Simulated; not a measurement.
# Hf2Pd (I4/mmm): electronic heat capacity and spin susceptibility from the density of states

Level of theory: DFT r2SCAN, scalar-relativistic, plane waves, PAW.

Settings: cutoff 500 eV, Γ-centred mesh 18×18×18 on the computed 3-atom cell, Gaussian smearing of 0.10 eV; no spin polarisation.

Relaxed cell: I4/mmm, a = 3.269 Å, b = 3.269 Å, c = 10.823 Å, α = 90.00°, β = 90.00°, γ = 90.00°, 3 atoms in the primitive cell. Whether it is the stable form of this composition wasn't checked.

The density of states at the Fermi level is 1.692 states/eV in the cell of 3 atoms (1 formula unit; both spins, tetrahedra on a 27×27×27 mesh).

What Sommerfeld coefficient and Pauli susceptibility does this give?

Per formula unit N(E_F) = 1.692 states/eV. γ = (π²/3) k_B² N(E_F) N_A = 2.357 mJ/(mol K²) per state/eV, so γ = 4.0 mJ/(mol K²), a mole of formula units. χ_P = μ_B² N(E_F) N_A = 3.23×10⁻⁵ emu/mol per state/eV gives 5.5×10⁻⁵ emu/mol. This is the bare band result: a measured γ of the same phase is as a rule larger by a factor 1 + λ from phonons and spin fluctuations, the spin part of χ is larger by the Stoner factor, and a measured χ also holds orbital and core terms. N(E_F) at one energy is sensitive to the mesh where the density of states has sharp peaks.

Spin-orbit coupling is left out, which matters for the bands of heavy elements.

Cost: 1 run of about 8.5 core-minutes, on Arm Neoverse V1 (shared hosts).